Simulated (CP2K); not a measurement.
Crystal: NbRh.

```
Rh Nb
1.0
     2.84200    0.00000    0.00000
     0.00000    2.84200    0.00000
     0.00000    0.00000    3.80900
Rh Nb
1 1
Cartesian
  1.4210 1.4210 1.9045
  0.0000 0.0000 0.0000
```

* Program: CP2K 2026.2
* Task: single point
* Functional: PBE
* Potentials or basis: POTENTIAL_UZH Rh GTH-PBE-q17, Nb GTH-PBE-q13; TZVP-MOLOPT-PBE-GTH basis
* Density cutoff: 6123 eV
* k mesh: 9 × 9 × 7
* Occupations: fermi-dirac, width 0.05 eV
* Spin: no spin polarisation

On this cell: pressure 9.1 GPa; largest force under 0.003 eV/Å; band gap on the k mesh none (metal or under the smearing width).

The same run follows on a disturbed copy (atoms moved at random, drawn with an rms of 0.05 Å):

```xyz
2
Lattice="2.8420 0.0000 0.0000 0.0000 2.8420 0.0000 0.0000 0.0000 3.8090" Properties=species:S:1:pos:R:3 pbc="T T T"
Rh    1.4152    1.4039    1.9048
Nb   -0.0032    0.0407   -0.0658
```

Question: What changes?

Answer: The energy (extrapolated to zero smearing) moves by +13.8 meV/atom; pressure 9.8 GPa; largest force 0.670 eV/Å; band gap on the k mesh none (metal or under the smearing width).

Forces on the atoms (eV/Å):
```
Rh   0.013  0.279 -0.609
Nb  -0.012 -0.278  0.609
```

Stress tensor (GPa, compression positive):
```
 8.50  0.00 -0.03
 0.00  8.37 -0.60
-0.03 -0.60 12.41
```

Caveats: the basis of atomic orbitals isn't converged, which shifts pressures, moduli and gaps.

Cost: of two timed runs behind this (PBE single point; inputs of 2 atoms), the shorter took 1.8 min of wall time and the longer 2.4 min, on one thread of Arm Neoverse V2. Launch command: `OMP_NUM_THREADS=1 cp2k.psmp -i nbrh_scf.inp -o nbrh_scf.out`. The hosts were shared, so the times are rough.
